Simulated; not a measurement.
The cell is CdO2 (Pa-3) from a database of computed structures; cell and atoms were relaxed with r2SCAN. The symmetry is Pa-3 (No. 205, cubic); conventional cell a = 5.313 Å, 12.50 Å³ an atom. Around Cd lie 6 O at 2.31 Å; around O lie 1 O at 1.49 Å and 3 Cd at 2.31 Å.

4 runs of a plane-wave code on this cell differ in the functional (and in the settings that go with it). Levels are in eV from each run's valence top; v1 is the last filled band, c1 the first empty one.

Run A, mean stress +5.1 GPa (compression positive):
```
point     v2     v1    c1    c2
    Γ   0.00   0.00  1.47  3.09
    M  -1.18  -1.18  2.64  2.64
    R  -1.67  -1.67  3.23  3.23
    X  -0.17  -0.17  1.98  1.98
```

Run B, mean stress 0.0 GPa (compression positive):
```
point     v2     v1    c1    c2
    Γ   0.00   0.00  1.99  3.65
    M  -1.18  -1.18  3.16  3.16
    R  -1.68  -1.68  3.80  3.80
    X  -0.18  -0.18  2.47  2.47
```

Run C, mean stress -0.8 GPa (compression positive):
```
point     v2     v1    c1    c2
    Γ   0.00   0.00  3.98  6.05
    M  -1.23  -1.23  5.35  5.35
    R  -1.77  -1.77  6.13  6.13
    X  -0.18  -0.18  4.55  4.55
```

Run D, mean stress -0.6 GPa (compression positive):
```
point     v2     v1    c1    c2
    Γ   0.00   0.00  3.22  5.27
    M  -1.22  -1.22  4.58  4.58
    R  -1.76  -1.76  5.35  5.35
    X  -0.18  -0.18  3.79  3.79
```

Q: Match the runs to PBE, r2SCAN, HSE06, PBE0.

A: A is PBE, B is r2SCAN, C is PBE0, D is HSE06. In order of the gap: PBE 1.40, r2SCAN 1.90, HSE06 3.15, PBE0 3.91 eV. The stress vanishes for r2SCAN, which relaxed the cell.

Calculated for a static, non-magnetic cell.

The runs are scalar-relativistic, without spin-orbit coupling.

The stress of a hybrid is loosely converged in these runs.

The meshes of the hybrids are coarse, so their gaps aren't converged to the digits shown.

Wall time of the runs with 12 atoms in the input: r2SCAN single point, 10 s; PBE band structure, 26 s; r2SCAN relaxation, 38 s; PBE relaxation, 46 s; PBE0 single point, 1.8 min; HSE06 single point, 2 min. They ran on one NVIDIA H100 GPU, with 2 threads of AMD EPYC 7R13 (Zen 3). The times give a sense of scale, and aren't a controlled comparison. The hosts were shared, and the program was a development build.
